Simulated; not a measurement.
## RbO: projected DOS by orbital

```xyz
4
Lattice="-2.0934 2.9884 3.5383 2.0934 -2.9884 3.5383 2.0934 2.9884 -3.5383" Properties=species:S:1:pos:R:3 pbc="T T T"
Rb    0.0000    0.0000    1.8135
Rb    0.0000    0.0000    5.2631
O     0.0000    3.7467    0.0000
O     0.0000    2.2300    0.0000
```

Atoms are numbered in the order listed.

Structure from Materials Project entry mp-7895 (possibly hypothetical), not relaxed further.

All numbers below come from an electronic-structure code, DFT, r2SCAN, all-electron LAPW, scalar-relativistic.

Sampling and basis: a Γ-centred 8×8×8 k mesh, Fermi–Dirac smearing of 0.02 eV, basis error target 1 meV/atom, no spin polarisation.

States per eV for one atom of each kind, in 0.4 eV bins named by their centres, from the valence-band top, projected on a minimal set of Löwdin-orthogonalised atomic shells; orbitals are real harmonics on the Cartesian axes, equal curves share a column, and empty bins are left out, as is all above 6.9 eV, near the top of the computed bands.

Rb1 4p:

```
# E all pz px py
-12.0 0.06 0.05 0.01 0.00
-11.6 4.58 1.86 1.26 1.46
-11.2 4.78 1.10 2.19 1.50
-10.8 5.15 1.84 1.42 1.89
-5.2 0.05 0.02 0.00 0.02
-4.0 0.02 0.01 0.01 0.00
-3.6 0.15 0.06 0.08 0.01
-0.4 0.02 0.00 0.00 0.02
2.8 0.01 0.00 0.00 0.00
3.2 0.02 0.01 0.00 0.00
3.6 0.01 0.00 0.01 0.00
4.4 0.01 0.00 0.00 0.00
5.6 0.01 0.00 0.00 0.00
```

O3 2p:

```
# E all pz px py
-11.6 0.13 0.05 0.06 0.02
-11.2 0.06 0.02 0.02 0.02
-10.8 0.03 0.01 0.01 0.01
-5.2 2.19 0.00 0.01 2.17
-4.0 0.76 0.67 0.09 0.01
-3.6 3.91 1.66 2.23 0.01
-0.8 0.65 0.05 0.60 0.00
-0.4 3.90 2.15 1.75 0.00
0.0 0.16 0.16 0.00 0.00
2.4 0.02 0.00 0.00 0.01
2.8 0.07 0.01 0.01 0.06
3.2 0.13 0.01 0.02 0.10
3.6 0.15 0.00 0.03 0.12
4.0 0.25 0.00 0.01 0.24
4.4 0.92 0.00 0.01 0.90
4.8 0.19 0.00 0.00 0.18
5.2 0.03 0.01 0.00 0.02
5.6 0.05 0.02 0.01 0.03
6.0 0.08 0.02 0.01 0.05
6.4 0.15 0.02 0.02 0.11
```

Rb1 5s:

```
# E all
-11.6 0.02
-11.2 0.04
-10.8 0.01
-5.2 0.07
-4.0 0.03
-3.6 0.06
-0.4 0.04
2.4 0.07
2.8 0.25
3.2 0.47
3.6 0.37
4.0 0.05
4.4 0.09
4.8 0.09
5.2 0.16
5.6 0.31
6.0 0.33
6.4 0.35
```

The run behind this (4 atoms in its input) took 5.9 min of wall time on one thread (processor not recorded). The command was `dft run input.yaml --threads 1 --pin off --max-ram 3072MiB --backend cpu --events-out ev --progress --plain --runs-dir out`. The program was a development build.
